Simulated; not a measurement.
**TiGa₃: how the free axis answers a strain**

TiGa₃, I4/mmm, a = 3.761 Å, c = 8.732 Å. The structure is a COD entry; whether it is the stable form wasn't checked. The program: r2SCAN, PAW, 500 eV, Γ-centred 10×10×4 mesh on 8 atoms, Gaussian smearing 0.10 eV; no spin polarisation. Series: uniaxial strain along c, with a, b and atoms relaxed; x is the strain in per cent. y is the change of a in per cent of 3.761 Å.

```tsv
x (%)	y (%)
-2.0	?
-1.0	0.17
0.0	0.00
1.0	-0.17
2.0	-0.33
```

Task: Fit y = c1 x + c2 x² to the other rows, say what c1 measures, and predict the missing y.

Result: Least squares on the rows shown. y = −0.1691 x + 0.001818 x². So −c1 = 0.169 is Poisson's ratio for this pair of axes. At x = -2.0 the fit asked for gives 0.35 %. The run gave 0.36 %, so the fit is 0.01 % too low, a small miss on the scale of the series. The form still works here, 33 % of the fitted range beyond its end.

Cost: 5 of the runs behind this (inputs of 8 atoms) took 30 s to 3.8 min of wall time each (median 3.2 min), on one thread of Intel Xeon 6975P-C (Granite Rapids) or Intel Xeon Platinum 8259CL (Skylake/Cascade Lake). The hosts were shared with other jobs. The program was a development build.
